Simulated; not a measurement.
Input of a run:

File input.yaml:

```yaml
crystal:
  lattice:
    - [-1.417614195, 1.972290155, 4.22046575]
    - [1.417614195, -1.972290155, 4.22046575]
    - [1.417614195, 1.972290155, -4.22046575]
  atoms:
    - { symbol: Pd, position: [0.33342373, 0.33342373, 0.0] }
    - { symbol: Pd, position: [0.66657627, 0.66657627, 0.0] }
    - { symbol: Nb, position: [0.0, 0.0, 0.0] }
hamiltonian:
  xc: pbesol
  pseudopotentials: { kind: paw }
kpoints:
  mp_grid: { grid: [11, 11, 11] }
  band_path:
    path:
      - [[0.0, 0.0, 0.0], [-0.2782056008, 0.2782056008, 0.2782056008], [-0.4736095962, 0.4736095962, 0.0828016054], [-0.5, 0.5, 0.0], [-0.75, 0.25, 0.25], [-0.5, 0.0, 0.5], [-0.7217943992, -0.2782056008, 0.7217943992], [-0.5, -0.5, 0.5], [0.0, 0.0, 0.0], [-0.3045960046, 0.3045960046, -0.3045960046], [-0.5, 0.0, 0.0], [-0.75, 0.25, 0.25]]
      - [[-0.5263904038, 0.5263904038, -0.0828016054], [-0.3045960046, 0.3045960046, -0.3045960046]]
      - [[-0.6954039954, -0.3045960046, 0.3045960046], [-0.5, -0.5, 0.5]]
    npoints: 14
scf:
  occupations: { method: fermi_dirac, width: 0.05 }
  n_extra_bands: 7
output:
  forces: true
  stress: true
  eigenvalues: true
  fatbands: true
  write_density: true
  write_potential: true
  elf: true
  volumetric_format: npy
```

Potentials or basis: built-in PAW.

The run is started by

```bash
$ dft run input.yaml --threads 2 --pin off --max-ram 5632MiB --backend cpu --events-out ev --progress --plain --runs-dir out
```

(1) What does it give for the band gap on the k mesh?

(2) What does it give for the pressure?

(3) What does it give for the largest force?

Answers

(1) none (metal or under the smearing width).

(2) -6.3 GPa.

(3) 0.068 eV/Å.

Caveat: the PAW data sets come from PBE, with cores solved anew for the run's functional, which leaves a small shift of forces and pressure.

The PBEsol band structure behind this (3 atoms in its input) needed 16 s of wall time on 2 threads of Arm Neoverse V2, with a peak memory of 0.56 GiB. The host was shared, and the program was a development build.
